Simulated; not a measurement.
Donors, acceptors and traps in ZrO₂ (Fm-3m)

Plane-wave DFT, PBE, scalar-relativistic PAW potentials, cutoff 420 eV, no spin-orbit coupling; collinear spin where a cell may carry moments. Host ZrO₂ (Fm-3m), Kohn–Sham gap 3.32 eV. Supercells of the given numbers of host atoms, atoms relaxed at the host's cell, one site and start each; cells this small leave errors of tenths of an eV. Charged cells carry image-charge and alignment terms; levels count from the valence band top.

```tsv
defect	host atoms	levels between neighbouring charges (eV)
Ge on a Zr site (a)	24	(+1/0) under the valence top, (0/-1) over the conduction bottom
Ru on a Zr site (a)	24	(+1/0) 0.97, (0/-1) 2.22
O vacancy (site c)	24	(+2/+1) 2.96, (+1/0) 2.74
Y on a Zr site (a)	24	(+1/0) under the valence top, (0/-1) under the valence top
```

Task: Which charge does each defect take with the Fermi level 0.1 eV inside either band edge, and what does it do to the carriers?

Result: A charge q is lowest where E(q) + qE_F is least, so a level marks the Fermi energy at which two charges cost the same; where a level to a lower charge lies under the one before it, the charge between is skipped.
- Ge on a Zr site (a): 0 near the valence top, 0 near the conduction bottom; neutral across this gap.
- Ru on a Zr site (a): +1 near the valence top, -1 near the conduction bottom; amphoteric: it gives electrons in p-type and takes them in n-type material (the potential alignment is flagged as doubtful, which leaves tenths of an eV).
- O vacancy (site c): +2 near the valence top, 0 near the conduction bottom; deep donor (the potential alignment is flagged as doubtful, which leaves tenths of an eV).
- Y on a Zr site (a): -1 near the valence top, -1 near the conduction bottom; acceptor with its level within 0.2 eV of the valence band or below it (partly filled band).

Where marked, a charge state leaves a partly filled band, of the host or of a defect level that is degenerate or spread by the small cell, so the level is doubtful. Only the charges computed compete, so others of either sign may be missing and a defect may be amphoteric. A level outside the gap means that the carrier costs less in a host band than on the defect. Shallow levels can't be resolved in cells this small, and a functional that widens the gap moves the band edges away from deep levels, so a level near an edge here may be deep in the real crystal. Semilocal functionals also spread out holes that halides and oxides trap on one or two anions, so an impurity found neutral here can still trap a hole.

Cost: about 63 core-minutes for the runs cited, on AMD EPYC 9R45 (Zen 5), Intel Xeon Platinum 8488C (Sapphire Rapids), Arm Neoverse V1 and other processors (shared hosts).